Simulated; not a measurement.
## Ni3Sn: a faulty run and its cure

Intended: Ni3Sn, PBE, plane waves and PAW. The input:

```yaml
crystal:
  lattice:
    - [4.22470335, 0.0, 0.0]
    - [0.0, 5.27822197, 0.0]
    - [0.0, 0.0, 4.4973683]
  atoms:
    - { symbol: Ni, position: [0.5, 0.74814595, 0.83104506] }
    - { symbol: Ni, position: [0.5, 0.25185405, 0.83104506] }
    - { symbol: Ni, position: [0.0, 0.75185405, 0.16895494] }
    - { symbol: Ni, position: [0.0, 0.24814595, 0.16895494] }
    - { symbol: Ni, position: [0.0, 0.5, 0.69570259] }
    - { symbol: Ni, position: [0.5, 0.0, 0.30429741] }
    - { symbol: Sn, position: [0.5, 0.5, 0.32969023] }
    - { symbol: Sn, position: [0.0, 0.0, 0.67030977] }
basis:
  ecutwfc: 420
kpoints:
  mp_grid: { grid: [8, 8, 8] }
hamiltonian:
  xc: pbe
scf:
  occupations: { method: gaussian, width: 0.1 }
  max_iter: 12
  convergence: { dr2_threshold: "1e-19 eV" }
output:
  forces: true
  stress: true
  eigenvalues: true
```

Command:

```bash
dft run input.yaml --threads 2 --pin off --max-ram 5120MiB --backend cpu --events-out ev --progress --plain --runs-dir out
```

The program printed (HF is the Harris–Foulkes energy, dr2 the density residual in eV):

```text
Pseudopotential: Ni, paw, valence charge 18, recommended cutoff 420 eV (normal)
Pseudopotential: Sn, paw, valence charge 14, recommended cutoff 420 eV (normal)
Crystal: 8 atoms, lattice volume = 100.286 Å³
Basis set: ecut = 420 eV, 1981 PW (Γ), exchange–correlation on 60×72×64 points (8 copies of the dense FFT grid, shifted against one another)
Bands: 82, of which v1, the nominal top of the filled ones, is band 68 counted from 1 (67 counted from 0)
Symmetry: 8 space group operations
Space group: Pmmn (ITA 59), of the structure as read, at distance tolerance 4.6e-5 Å
k-points: 125 of 512
Initial density: superposition of atomic densities, corrected by the library's trained network
SCF iter   1: HF=-47088.017601 eV  Δρ=6.58e-3  dr2=3.06e-2
SCF iter   2: HF=-47088.015453 eV  Δρ=2.72e-3  dr2=5.79e-3
SCF iter   3: HF=-47088.015432 eV  Δρ=5.44e-4  dr2=3.19e-4
SCF iter   4: HF=-47088.015456 eV  Δρ=1.69e-4  dr2=1.72e-5
   ...
SCF iter  10: HF=-47088.015408 eV  Δρ=1.57e-7  dr2=2.21e-11
SCF iter  11: HF=-47088.015408 eV  Δρ=5.91e-8  dr2=2.54e-12
SCF iter  12: HF=-47088.015408 eV  Δρ=2.21e-8  dr2=3.08e-13
Error: did not converge after 12 iterations: dr2 = 3.08e-13 (threshold 1.00e-19), under the density mixer `msr1`, which `scf.mixing.algorithm: auto` chose by the deck's other keys (type `scf.mixing.algorithm: msr1` to keep it); raise `scf.max_iter`, which need not help a stalled SCF …
```

**Question.** Name the fault and the cure.

**Answer.** The fault is an SCF threshold too tight for the iterations allowed. The residual can't fall so far within the iterations allowed. The cure is the default threshold.

Fix:

```diff
 scf:
-  max_iter: 12
-  convergence: { dr2_threshold: "1e-19 eV" }
```

With the mended input the run converges and gives a largest force of 0.035 eV/Å, a pressure of 6.73 GPa.

The mended run took 43 s on 2 threads of Intel(R) Xeon(R) Processor @ 2.70GHz (shared host), peak memory 0.95 GiB.